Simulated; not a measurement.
## From band curvature to drive current

Plane-wave DFT, PBEsol, scalar-relativistic PAW potentials, cutoff 420 eV, no spin-orbit coupling; no spin polarisation. Relaxed crystals whose conduction band edge is a single valley at Γ; masses by central differences along the Cartesian axes of the standard setting. A star marks a structure that wasn't matched here to a measured phase, so it may never have been made and needn't be stable; unstarred phases aren't always the most stable ones.

```csv
crystal,gap (eV),gap kind,m_x,m_y,m_z (mₑ)
Na₂Te (Fm-3m),2.02,direct,0.208,0.208,0.208
SiS₂ (I-42d),2.90,indirect,0.595,0.595,0.369
ZnSe (F-43m),1.24,direct,0.0923,0.0923,0.0923
InGa₂N₃ (Cmc2_1)*,1.00,direct,0.111,0.11,0.106
```

Task: Take a film 3 nm thick, normal along z, current along x, at 300 K. Work out the injection velocity, the density-of-states capacitance and the confinement shift.

Result: For a non-degenerate gas v_T = √(2k_BT/πm_x) = 5.38×10⁶ cm/s ÷ √(m_x/mₑ); one valley with both spins has C_Q = e²√(m_x m_y)/πħ² = 66.9 μF/cm² × √(m_x m_y)/mₑ; hard walls lift the first subband by ħ²π²/(2m_z t²) = 376 meV nm² ÷ (t² m_z/mₑ).
| crystal | v_T (10⁷ cm/s) | C_Q (μF/cm²) | shift (meV) |
| --- | --- | --- | --- |
| Na₂Te (Fm-3m) | 1.18 | 13.9 | 201 |
| SiS₂ (I-42d) | 0.70 | 39.8 | 113 |
| ZnSe (F-43m) | 1.77 | 6.2 | 453 |
| InGa₂N₃ (Cmc2_1)* | 1.61 | 7.4 | 394 |

Task: With a gate oxide of 1 nm equivalent thickness (3.45 μF/cm²), which gives the most current per gate overdrive in the ballistic limit?

Result: The gate capacitance is the series value C_G = 1/(1/C_ox + 1/C_Q), and the current goes as C_G v_T: ZnSe (F-43m) 1.00, InGa₂N₃ (Cmc2_1)* 0.97, Na₂Te (Fm-3m) 0.83, SiS₂ (I-42d) 0.56 (relative). For an isotropic mass C_G v_T peaks where C_Q = C_ox, at about 0.05 mₑ. This measure doesn't part those within 10 % of the top value: ZnSe (F-43m), InGa₂N₃ (Cmc2_1)*. C_Q is the degenerate value and v_T the non-degenerate one; at high drain bias only forward-going states fill, which halves C_Q, while degeneracy raises the velocity, so values within about 10 % of each other aren't ranked. Scattering and the charge centroid are left out, and so are side valleys, which confinement lifts less and can make the lowest. Compounds of alkali metals are ruled out in practice, since their ions drift in the gate field. Where the shift is over a third of the gap (ZnSe (F-43m), InGa₂N₃ (Cmc2_1)*) the band isn't parabolic that far up, so the true shift is smaller and the mass larger. Semilocal functionals give gaps too small and so, as a rule, masses too light.

Spin-orbit coupling, left out, matters for the members with heavy elements.

Cost: about 10 core-minutes for the runs cited, on Arm Neoverse V1, Intel Xeon Platinum 8259CL (Skylake/Cascade Lake), Arm Neoverse V2 and other processors (shared hosts).